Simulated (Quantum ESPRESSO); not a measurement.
# CaCl2 (P4_2/mnm) in Quantum ESPRESSO: a series of runs

Aim: see how the results for CaCl2 move with the level of theory and the settings. Levels: LDA, PBEsol. Tasks: band structure.

Everything below comes from runs of Quantum ESPRESSO 7.5. Logs are shortened: lines on timing, memory, paths and dates and some standing lists are left out, and cuts for length are marked.

**1. Starting point**

Symmetry: P4_2/mnm, No. 136, tetragonal system. The conventional cell has a = 6.405 Å, b = 6.405 Å, c = 4.184 Å, α = 90.00°, β = 90.00°, γ = 90.00°. Ca (site symmetry mmm) has 6 Cl at 2.75 Å as nearest neighbours. Around Cl (site symmetry m2m) lie 3 Ca at 2.75 Å.

The cell comes from a database or a generator and needn't be the stable form of this composition.

**2. Band structure, LDA**

pw.in

```
&CONTROL
  calculation = 'scf'
  prefix = 'pwscf'
  outdir = './tmp'
  pseudo_dir = './pseudo'
  tprnfor = .true.
  tstress = .true.
  disk_io = 'low'
/
&SYSTEM
  ibrav = 0
  celldm(1) = 8
  nat = 6
  ntyp = 2
  ecutwfc = 45
  ecutrho = 360
  nbnd = 33
  occupations = 'smearing'
  smearing = 'fd'
  degauss = 0.00367493
/
&ELECTRONS
  conv_thr = 1.2d-09
  electron_maxstep = 120
  mixing_beta = 0.5
/
ATOMIC_SPECIES
Ca    40.0780 ca_lda_v1.uspp.F.UPF
Cl    35.4500 cl_lda_v1.4.uspp.F.UPF
CELL_PARAMETERS alat
  1.5130183041778   0.0000000000000   0.0000000000000
  0.0000000000000   1.5130183041778   0.0000000000000
  0.0000000000000   0.0000000000000   0.9884036396002
ATOMIC_POSITIONS crystal
Ca     0.0000000000    0.0000000000    0.0000000000
Ca     0.5000000000    0.5000000000    0.5000000000
Cl     0.1967961300    0.8032038700    0.5000000000
Cl     0.3032038700    0.3032038700    0.0000000000
Cl     0.8032038700    0.1967961300    0.5000000000
Cl     0.6967961300    0.6967961300    0.0000000000
K_POINTS automatic
4 4 7 0 0 0
```

bands.in

```
&CONTROL
  calculation = 'bands'
  prefix = 'pwscf'
  outdir = './tmp'
  pseudo_dir = './pseudo'
  disk_io = 'low'
  verbosity = 'high'
/
&SYSTEM
  ibrav = 0
  celldm(1) = 8
  nat = 6
  ntyp = 2
  ecutwfc = 45
  ecutrho = 360
  nbnd = 33
  occupations = 'smearing'
  smearing = 'fd'
  degauss = 0.00367493
/
&ELECTRONS
  conv_thr = 1d-08
  electron_maxstep = 120
  mixing_beta = 0.5
  diago_full_acc = .true.
  startingwfc = 'random'
/
ATOMIC_SPECIES
Ca    40.0780 ca_lda_v1.uspp.F.UPF
Cl    35.4500 cl_lda_v1.4.uspp.F.UPF
CELL_PARAMETERS alat
  1.5130183041778   0.0000000000000   0.0000000000000
  0.0000000000000   1.5130183041778   0.0000000000000
  0.0000000000000   0.0000000000000   0.9884036396002
ATOMIC_POSITIONS crystal
Ca     0.0000000000    0.0000000000    0.0000000000
Ca     0.5000000000    0.5000000000    0.5000000000
Cl     0.1967961300    0.8032038700    0.5000000000
Cl     0.3032038700    0.3032038700    0.0000000000
Cl     0.8032038700    0.1967961300    0.5000000000
Cl     0.6967961300    0.6967961300    0.0000000000
K_POINTS crystal
60
 0.0000000000  0.0000000000  0.0000000000 1
 0.0000000000  0.1250000000  0.0000000000 1
 0.0000000000  0.2500000000  0.0000000000 1
 0.0000000000  0.3750000000  0.0000000000 1
 0.0000000000  0.5000000000  0.0000000000 1
 0.1250000000  0.5000000000  0.0000000000 1
 0.2500000000  0.5000000000  0.0000000000 1
 0.3750000000  0.5000000000  0.0000000000 1
 0.5000000000  0.5000000000  0.0000000000 1
 0.4285714286  0.4285714286  0.0000000000 1
 0.3571428571  0.3571428571  0.0000000000 1
 0.2857142857  0.2857142857  0.0000000000 1
 0.2142857143  0.2142857143  0.0000000000 1
 0.1428571429  0.1428571429  0.0000000000 1
 0.0714285714  0.0714285714  0.0000000000 1
 0.0000000000  0.0000000000  0.0000000000 1
 0.0000000000  0.0000000000  0.0625000000 1
 0.0000000000  0.0000000000  0.1250000000 1
 0.0000000000  0.0000000000  0.1875000000 1
 0.0000000000  0.0000000000  0.2500000000 1
 0.0000000000  0.0000000000  0.3125000000 1
 0.0000000000  0.0000000000  0.3750000000 1
 0.0000000000  0.0000000000  0.4375000000 1
 0.0000000000  0.0000000000  0.5000000000 1
 0.0000000000  0.1000000000  0.5000000000 1
 0.0000000000  0.2000000000  0.5000000000 1
 0.0000000000  0.3000000000  0.5000000000 1
 0.0000000000  0.4000000000  0.5000000000 1
 0.0000000000  0.5000000000  0.5000000000 1
 0.1000000000  0.5000000000  0.5000000000 1
 0.2000000000  0.5000000000  0.5000000000 1
 0.3000000000  0.5000000000  0.5000000000 1
 0.4000000000  0.5000000000  0.5000000000 1
 0.5000000000  0.5000000000  0.5000000000 1
 0.4375000000  0.4375000000  0.5000000000 1
 0.3750000000  0.3750000000  0.5000000000 1
 0.3125000000  0.3125000000  0.5000000000 1
 0.2500000000  0.2500000000  0.5000000000 1
 0.1875000000  0.1875000000  0.5000000000 1
 0.1250000000  0.1250000000  0.5000000000 1
 0.0625000000  0.0625000000  0.5000000000 1
 0.0000000000  0.0000000000  0.5000000000 1
 0.0000000000  0.5000000000  0.0000000000 1
 0.0000000000  0.5000000000  0.0625000000 1
 0.0000000000  0.5000000000  0.1250000000 1
 0.0000000000  0.5000000000  0.1875000000 1
 0.0000000000  0.5000000000  0.2500000000 1
 0.0000000000  0.5000000000  0.3125000000 1
 0.0000000000  0.5000000000  0.3750000000 1
 0.0000000000  0.5000000000  0.4375000000 1
 0.0000000000  0.5000000000  0.5000000000 1
 0.5000000000  0.5000000000  0.0000000000 1
 0.5000000000  0.5000000000  0.0625000000 1
 0.5000000000  0.5000000000  0.1250000000 1
 0.5000000000  0.5000000000  0.1875000000 1
 0.5000000000  0.5000000000  0.2500000000 1
 0.5000000000  0.5000000000  0.3125000000 1
 0.5000000000  0.5000000000  0.3750000000 1
 0.5000000000  0.5000000000  0.4375000000 1
 0.5000000000  0.5000000000  0.5000000000 1
```

Potentials or basis: GBRV 1.5 LDA.

Started as:

```console
$ OMP_NUM_THREADS=1 mpirun -n 2 pw.x -nk 2 -in pw.in > pw.out
$ OMP_NUM_THREADS=1 mpirun -n 2 pw.x -nk 2 -in bands.in > bands.out
```

pw.out:

```text
This program is part of the open-source Quantum ESPRESSO suite
     for quantum simulation of materials; please cite
[... 13 lines left out ...]
     --------------------
     sticks:   dense  smooth     PW     G-vecs:    dense   smooth      PW
     Sum        4197    2093    593               133587    47165    7299

     Using Slab Decomposition

     bravais-lattice index     =            0
     lattice parameter (alat)  =       8.0000  a.u.
     unit-cell volume          =    1158.4910 (a.u.)^3
     number of atoms/cell      =            6
     number of atomic types    =            2
     number of electrons       =        48.00
     number of Kohn-Sham states=           33
     kinetic-energy cutoff     =      45.0000  Ry
     charge density cutoff     =     360.0000  Ry
     scf convergence threshold =      1.2E-09
     mixing beta               =       0.5000
     number of iterations used =            8  plain     mixing
     Exchange-correlation=  SLA  PZ   NOGX NOGC
                           (   1   1   0   0   0   0   0)

     celldm(1)=   8.000000  celldm(2)=   0.000000  celldm(3)=   0.000000
     celldm(4)=   0.000000  celldm(5)=   0.000000  celldm(6)=   0.000000

     crystal axes: (cart. coord. in units of alat)
               a(1) = (   1.513018   0.000000   0.000000 )
               a(2) = (   0.000000   1.513018   0.000000 )
               a(3) = (   0.000000   0.000000   0.988404 )

     reciprocal axes: (cart. coord. in units 2 pi/alat)
               b(1) = (  0.660931  0.000000  0.000000 )
               b(2) = (  0.000000  0.660931  0.000000 )
               b(3) = (  0.000000  0.000000  1.011732 )

     PseudoPot. # 1 for Ca read from file:
     ca_lda_v1.uspp.F.UPF
     Pseudo is Ultrasoft + core correction, Zval = 10.0
     Generated by new atomic code, or converted to UPF format
     Using radial grid of  845 points,  6 beta functions with:
                l(1) =   0
                l(2) =   0
                l(3) =   1
                l(4) =   1
                l(5) =   2
                l(6) =   2
     Q(r) pseudized with  8 coefficients,  rinner =    1.500   1.500   1.500
                                                       1.500   1.500

     PseudoPot. # 2 for Cl read from file:
     cl_lda_v1.4.uspp.F.UPF
     Pseudo is Ultrasoft + core correction, Zval =  7.0
     Generated by new atomic code, or converted to UPF format
     Using radial grid of  909 points,  6 beta functions with:
                l(1) =   0
                l(2) =   0
                l(3) =   1
                l(4) =   1
                l(5) =   2
                l(6) =   2
     Q(r) pseudized with  8 coefficients,  rinner =    1.300   1.300   1.300
                                                       1.300   1.300

     atomic species   valence    mass     pseudopotential
     Ca               10.00    40.07800     Ca( 1.00)
     Cl                7.00    35.45000     Cl( 1.00)

     16 Sym. Ops., with inversion, found ( 8 have fractional translation)

   Cartesian axes

     site n.     atom                  positions (alat units)
         1        Ca     tau(   1) = (   0.0000000   0.0000000   0.0000000  )
         2        Ca     tau(   2) = (   0.7565092   0.7565092   0.4942018  )
         3        Cl     tau(   3) = (   0.2977561   1.2152622   0.4942018  )
         4        Cl     tau(   4) = (   0.4587530   0.4587530   0.0000000  )
         5        Cl     tau(   5) = (   1.2152622   0.2977561   0.4942018  )
         6        Cl     tau(   6) = (   1.0542653   1.0542653   0.0000000  )

     number of k points=    24  Fermi-Dirac smearing, width (Ry)=  0.0037
                       cart. coord. in units 2pi/alat
        k(    1) = (   0.0000000   0.0000000   0.0000000), wk =   0.0178571
        k(    2) = (   0.0000000   0.0000000   0.1445332), wk =   0.0357143
        k(    3) = (   0.0000000   0.0000000   0.2890664), wk =   0.0357143
        k(    4) = (   0.0000000   0.0000000   0.4335996), wk =   0.0357143
        k(    5) = (   0.0000000   0.1652326   0.0000000), wk =   0.0714286
        k(    6) = (   0.0000000   0.1652326   0.1445332), wk =   0.1428571
[... 16 lines left out ...]
        k(   23) = (  -0.3304653  -0.3304653   0.2890664), wk =   0.0357143
        k(   24) = (  -0.3304653  -0.3304653   0.4335996), wk =   0.0357143

     Dense  grid:   133587 G-vectors     FFT dimensions: (  80,  80,  48)

     Smooth grid:    47165 G-vectors     FFT dimensions: (  54,  54,  36)

     Initial potential from superposition of free atoms

     starting charge      47.9905, renormalised to      48.0000

     negative rho (up, down):  5.699E-02 0.000E+00
     Starting wfcs are   36 randomized atomic wfcs

     Self-consistent Calculation

     iteration #  1     ecut=    45.00 Ry     beta= 0.50
     Davidson diagonalization with overlap
     ethr =  1.00E-02,  avg # of iterations =  2.1

     Threshold (ethr) on eigenvalues was too large:
     Diagonalizing with lowered threshold

     Davidson diagonalization with overlap
     ethr =  2.92E-04,  avg # of iterations =  4.1

     negative rho (up, down):  5.788E-02 0.000E+00

     total energy              =    -284.00169329 Ry
     estimated scf accuracy    <       0.12443755 Ry

     iteration #  2     ecut=    45.00 Ry     beta= 0.50
     Davidson diagonalization with overlap
     ethr =  2.59E-04,  avg # of iterations =  2.0
[... 60 lines left out ...]
     iteration #  9     ecut=    45.00 Ry     beta= 0.50
     Davidson diagonalization with overlap
     ethr =  3.42E-12,  avg # of iterations =  2.5

     negative rho (up, down):  5.582E-02 0.000E+00

     End of self-consistent calculation

          k = 0.0000 0.0000 0.0000 (  5925 PWs)   bands (ev):

   -36.6676 -36.6664 -17.9807 -17.9807 -17.9314 -17.9314 -17.9168 -17.9108
   -11.6454 -11.2511 -11.1290 -11.1290  -1.4436  -0.4729  -0.3780   0.0578
     0.0578   0.1490   0.1490   0.1913   0.9244   1.1699   1.1699   1.4284
     6.4805   6.5171   7.0504   7.4808   7.4875   7.4875   8.1021   8.5638
     9.3244

          k = 0.0000 0.0000 0.1445 (  5881 PWs)   bands (ev):
[... 177 lines left out ...]
   -36.6643 -36.6643 -18.0028 -18.0028 -17.9487 -17.9487 -17.9299 -17.9299
   -11.2439 -11.2439 -11.2123 -11.2123  -1.0321  -1.0321  -0.5672  -0.5672
     0.0925   0.0925   0.3208   0.3208   0.9038   0.9038   1.0443   1.0443
     7.3667   7.3667   7.3822   7.3822   7.9283   7.9283   8.6767   8.6768
     8.6851

     the Fermi energy is     3.9910 ev

!    total energy              =    -284.02657181 Ry
     estimated scf accuracy    <          2.0E-10 Ry
     smearing contrib. (-TS)   =       0.00000000 Ry
     internal energy E=F+TS    =    -284.02657181 Ry

     The total energy is F=E-TS. E is the sum of the following terms:
     one-electron contribution =    -109.72315884 Ry
     hartree contribution      =      67.70637289 Ry
     xc contribution           =     -61.14830128 Ry
     ewald contribution        =    -180.86148457 Ry

     convergence has been achieved in   9 iterations

     negative rho (up, down):  5.582E-02 0.000E+00

     Forces acting on atoms (cartesian axes, Ry/au):

     atom    1 type  1   force =     0.00000000    0.00000000    0.00000000
     atom    2 type  1   force =     0.00000000    0.00000000   -0.00000000
     atom    3 type  2   force =    -0.00221910    0.00221910   -0.00000000
     atom    4 type  2   force =     0.00221910    0.00221910    0.00000000
     atom    5 type  2   force =     0.00221910   -0.00221910    0.00000000
     atom    6 type  2   force =    -0.00221910   -0.00221910    0.00000000

     Total force =     0.006277     Total SCF correction =     0.000005

     Computing stress (Cartesian axis) and pressure

     negative rho (up, down):  5.582E-02 0.000E+00
          total   stress  (Ry/bohr**3)                   (kbar)     P=      -28.87
  -0.00018479   0.00000000   0.00000000          -27.18        0.00        0.00
   0.00000000  -0.00018479   0.00000000            0.00      -27.18        0.00
   0.00000000   0.00000000  -0.00021921            0.00        0.00      -32.25

=------------------------------------------------------------------------------=
   JOB DONE.
=------------------------------------------------------------------------------=
```

It took 2.8 min on 2 MPI ranks of AMD EPYC 7R43 (Zen 3), shared host; peak memory 0.7 GiB.

What came out:

| Quantity | Value |
| --- | --- |
| Free energy | -3864.3784 eV |
| Pressure | -2.9 GPa |
| Largest force | 0.081 eV/Å |
| Band gap on the k mesh | 5.05 eV, direct |
| Band gap along the path | 5.05 eV, direct |

Forces on the atoms (eV/Å):
```
Ca   0.000  0.000  0.000
Ca   0.000  0.000  0.000
Cl  -0.057  0.057  0.000
Cl   0.057  0.057  0.000
Cl   0.057 -0.057  0.000
Cl  -0.057 -0.057  0.000
```

Stress tensor (GPa, compression positive):
```
-2.72  0.00  0.00
 0.00 -2.72  0.00
 0.00  0.00 -3.22
```

Levels at the corners of the path, in eV from the valence-band top:
| point | band 21 | band 22 | band 23 | band 24 | band 25 | band 26 | band 27 | band 28 |
| --- | --- | --- | --- | --- | --- | --- | --- | --- |
| Γ | -0.50 | -0.26 | -0.26 | 0.00 | 5.05 | 5.09 | 5.62 | 6.05 |
| X | -0.84 | -0.84 | -0.33 | -0.33 | 5.48 | 5.48 | 6.33 | 6.33 |
| M | -0.69 | -0.69 | -0.65 | -0.65 | 5.37 | 5.37 | 6.10 | 6.10 |
| Γ | -0.50 | -0.26 | -0.26 | 0.00 | 5.05 | 5.09 | 5.62 | 6.05 |
| Z | -0.87 | -0.87 | -0.68 | -0.68 | 6.08 | 6.08 | 6.11 | 6.11 |
| R | -0.71 | -0.71 | -0.52 | -0.52 | 5.39 | 5.39 | 6.38 | 6.38 |
| A | -0.52 | -0.52 | -0.36 | -0.36 | 5.92 | 5.92 | 5.94 | 5.94 |
| Z | -0.87 | -0.87 | -0.68 | -0.68 | 6.08 | 6.08 | 6.11 | 6.11 |
| X | -0.84 | -0.84 | -0.33 | -0.33 | 5.48 | 5.48 | 6.33 | 6.33 |
| R | -0.71 | -0.71 | -0.52 | -0.52 | 5.39 | 5.39 | 6.38 | 6.38 |
| M | -0.69 | -0.69 | -0.65 | -0.65 | 5.37 | 5.37 | 6.10 | 6.10 |
| A | -0.52 | -0.52 | -0.36 | -0.36 | 5.92 | 5.92 | 5.94 | 5.94 |

Caveat: some levels on the path didn't converge. A hybrid or GW would open this gap; LDA tends to underestimate it.

(Continued in part 2 of 2.)
